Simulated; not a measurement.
Wanted: the native input for a run.

- Task: relaxation of cell and atoms
- Functional: PBEsol
- Potentials or basis: built-in PAW
- Cutoff: 420 eV (not typed: the program's choice for these potentials)
- k mesh: 9 × 5 × 5
- Occupations: fermi-dirac, width 0.05 eV
- Spin: no spin polarisation
- Target pressure (GPa): 0

The system is CuO.

```
Cu O
1.0
     2.34185   -1.71130    0.00000
    -1.49182   -1.71130   -5.05787
     2.34185    5.13390    0.00000
Cu O
4 4
Cartesian
  0.0059 -0.6953 -4.8382
  3.1860 2.4066 -0.2196
  1.5778 2.0647 -2.6395
  1.6140 -0.3534 -2.4183
  -0.0539 -1.8744 -3.5775
  1.3289 1.3158 -4.0093
  0.1793 -0.6038 -1.7610
  2.5875 -0.5489 -0.7679
```

The cell isn't the ideal one: a zone-boundary wave of random shape, sigma 0.4 Å.

The input as run:

input.yaml

```yaml
crystal:
  lattice:
    - [2.34185, -1.7113, 0.0]
    - [-1.49182, -1.7113, -5.05787]
    - [2.34185, 5.1339, 0.0]
  atoms:
    - { symbol: Cu, position: [0.32132716, 0.95657656, 0.29054178] }
    - { symbol: Cu, position: [0.67867284, 0.04342344, 0.70945822] }
    - { symbol: Cu, position: [0.3225567, 0.52186451, 0.68364633] }
    - { symbol: Cu, position: [0.6774433, 0.47813549, 0.31635367] }
    - { symbol: O, position: [0.41767164, 0.70732048, 0.00989985] }
    - { symbol: O, position: [0.41392836, 0.79267952, 0.65850015] }
    - { symbol: O, position: [0.22493959, 0.34816805, 0.07342398] }
    - { symbol: O, position: [0.94346041, 0.15183195, 0.25817602] }
hamiltonian:
  xc: pbesol
  pseudopotentials: { kind: paw }
kpoints:
  mp_grid: { grid: [9, 5, 5] }
scf:
  occupations: { method: fermi_dirac, width: 0.05 }
output:
  forces: true
  stress: true
  eigenvalues: true
relax:
  f_tol: 0.01
  max_steps: 40
  cell: { stress_tol: 0.05 }
```

Potentials or basis: built-in PAW.

Run with:

```console
$ dft run input.yaml --threads 4 --pin off --max-ram 11264MiB --backend cpu --events-out ev --progress --plain --runs-dir out
```

It gave:

The relaxed volume is 10.45 Å³/atom and the relaxed cell is a = 2.959 Å, b = 5.917 Å, c = 6.112 Å, α = 112.85°, β = 118.75°, γ = 91.16°. The space group after relaxing (to 0.05 Å) is C2/m (No. 12), the energy gained by relaxing is 1320.8 meV/atom and the ionic steps are 38. The pressure after relaxing is 0.0 GPa and the largest force after relaxing is 0.004 eV/Å. The band gap on the k mesh is none (metal or under the smearing width).

Caveat: the plane-wave basis is chosen anew once the cell has moved, so the energies of steps on either side of that aren't comparable; the pressure holds a Pulay correction of +0.7 GPa for the finite cutoff; the run has no spin polarisation; semilocal functionals often make such compounds metallic where correlation or magnetic order opens a gap, which also shifts bond lengths; the PAW data sets come from PBE, with cores solved anew for the run's functional, which leaves a small shift of forces and pressure.

Run time: 13 min on 4 threads of Arm Neoverse V1, with other jobs on the host, peak memory 0.69 GiB.
